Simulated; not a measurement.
## MnB$_{2}$: course of a relaxation

These are results of an electronic-structure code, DFT PBE, scalar-relativistic, plane waves, PAW, not measurements. (420 eV cutoff, 18×18×14 k-mesh, Gaussian smearing of 0.10 eV, collinear spin)

What was changed: relaxed at 25 GPa.

Other phases may be more stable at this pressure.

Command:

```bash
dft run input.yaml --threads 1 --pin off --max-ram 1331MiB --backend cpu --events-out ev --progress --plain --runs-dir out
```

Input:

```yaml
crystal:
  lattice:
    - [2.9112654339, 0.0, 0.0]
    - [-1.4556327169, 2.5212298229, 0.0]
    - [0.0, 0.0, 2.8338058878]
  atoms:
    - { symbol: Mn, position: [0.0, 0.0, 0.0], spin: 1.8 }
    - { symbol: B, position: [0.3333333333, 0.6666666667, 0.5] }
    - { symbol: B, position: [0.6666666667, 0.3333333333, 0.5] }
basis:
  ecutwfc: 420
kpoints:
  mp_grid: { grid: [18, 18, 14] }
hamiltonian:
  xc: pbe
scf:
  occupations: { method: gaussian, width: 0.1 }
output:
  forces: true
  stress: true
  eigenvalues: true
  populations: true
magnetization:
  spin_polarized: true
relax:
  adjacent_minimum: "off"
  f_tol: 0.008
  max_steps: 50
  cell: { stress_tol: 0.08, p_target: 25.0 }
```

F is the free energy. Steps run on the plane waves of an earlier cell, but the last one, and at times one on the way, on a freshly chosen basis, so a repeated geometry can differ a little in energy. The relaxation lowers the enthalpy F + PV at the target pressure, so F itself can rise.

Steps:

```
step F − F(1) (eV) largest force component (eV/Å) V (Å³/atom) P (GPa)
   1         0.0000                           0.000        6.933    26.21
   2        -0.0050                           0.000        6.941    25.45
   3        -0.0073                           0.000        6.946    25.00
   4        -0.0074                           0.000        6.946    25.01
```

Relaxed structure:

```yaml
crystal:
  lattice:
    - [2.92127, 0.00000, 0.00000]
    - [-1.46063, 2.52989, 0.00000]
    - [0.00000, 0.00000, 2.81953]
  atoms:
    - { symbol: Mn, position: [0.00000, 0.00000, 0.00000] }
    - { symbol: B, position: [0.33333, 0.66667, 0.50000] }
    - { symbol: B, position: [0.66667, 0.33333, 0.50000] }
```

Symmetry: P6/mmm, No. 191, hexagonal system. Conventional cell: a = 2.921 Å, b = 2.921 Å, c = 2.820 Å, α = 90.00°, β = 90.00°, γ = 120.00°. Mn (site symmetry 6/mmm) has 12 B at 2.20 Å as nearest neighbours. B (site symmetry -6m2) has 3 B at 1.69 Å as nearest neighbours.

The run converged. The run took roughly 30 core-seconds.